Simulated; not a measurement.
**AlAs: the effect of functional**

Crystal: AlAs.

```
As Al
1.0
     0.00000    2.83040    2.83040
     2.83040    0.00000    2.83040
     2.83040    2.83040    0.00000
As Al
1 1
Direct
  0.75000 0.75000 0.75000
  0.00000 0.00000 0.00000
```

Alike in all runs:

* Program: an electronic-structure code
* Task: single point
* Potentials or basis: all-electron PAW datasets made for the crystal
* k mesh: 6 × 6 × 6
* Occupations: fermi-dirac, width 0.05 eV
* Spin: no spin polarisation

```csv
functional,cutoff,gap on the mesh (eV),pressure (GPa)
PBEsol,180 eV (chosen from the basis error),?,?
HSE06,340 eV (chosen from the basis error),2.08,0.9
PBE0,340 eV (chosen from the basis error),2.73,0.8
```

Task: What does the run with functional PBEsol give?

Result: gap on the mesh 1.33 eV; pressure 0.5 GPa.

A k mesh can miss the band edges.

The runs don't all hold the same shells in valence.

Cost: 3 timed runs behind this (inputs of 2 atoms) took 12 s to 26 min of wall time each, on 1 to 2 threads of AMD EPYC (Zen 3) or Intel Xeon at 2.5 GHz (Skylake/Cascade Lake). The hosts were shared, so the times are rough. The program was a development build.
